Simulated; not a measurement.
Runs of the program on SiO2 (Cristobalite). The structure is tetragonal, space group P4_12_12 (No. 92). The conventional cell has a = 4.982 Å, b = 4.982 Å, c = 6.963 Å, α = 90.00°, β = 90.00°, γ = 90.00°. Si (site symmetry 2) has 4 O at 1.60 to 1.61 Å as nearest neighbours. O (site symmetry 1) is surrounded by 2 Si at 1.60 to 1.61 Å.

```csv
task,level,cell,k mesh,smearing,level,run kind,gap on the mesh (eV),pressure (GPa),relaxed volume (Å³/atom),largest force (eV/Å)
relaxation of cell and atoms,PBEsol+D4,relaxed,6 × 6 × 4,fermi-dirac 0.05 eV,-,-,(b),0.0,13.88,-
relaxation of cell and atoms,PBE+D4,relaxed,6 × 6 × 4,fermi-dirac 0.05 eV,-,-,5.66,0.0,13.77,-
band structure,HSE06,as given,4 × 4 × 4,fixed,hse06,scf,(d),-,-,0.16
band structure,PBEsol,as given,6 × 6 × 4,fixed,pbesol,scf,(a),3.9,-,(c)
relaxation of cell and atoms,PBE+D3(BJ),relaxed,6 × 6 × 4,fermi-dirac 0.05 eV,-,-,5.65,0.0,13.92,-
```

Alike in all rows: potentials or basis built-in PAW; no spin polarisation; cutoff (eV) 420.

**Question.** Estimate the missing entries.

**Answer.** (a) 5.71; (b) 5.63; (c) 0.30; (d) 7.54.

Caveats: the plane-wave basis is chosen anew once the cell has moved, so the energies of steps on either side of that aren't comparable (some runs); the PAW data sets come from PBE, with cores solved anew for the run's functional, which leaves a small shift of forces and pressure (some runs); the cell was measured hot, at 340 K (some runs).

A k mesh can miss the band edges.

Not every run made on this cell is shown here.

Run times: 5 timed runs behind this (inputs of 12 atoms) needed 9.9 to 79 s of wall time each (median 53 s), on 2 to 4 threads of various AMD EPYC and Arm Neoverse processors, plus one NVIDIA H100 GPU for 2 of the runs. For example: PBEsol band structure, 9.9 s on one NVIDIA H100 GPU, with 2 threads; PBE+D4 cell relaxation, 79 s on 4 threads. Each time covers all that its run computed. The hosts were shared with other jobs. The program was a development build.
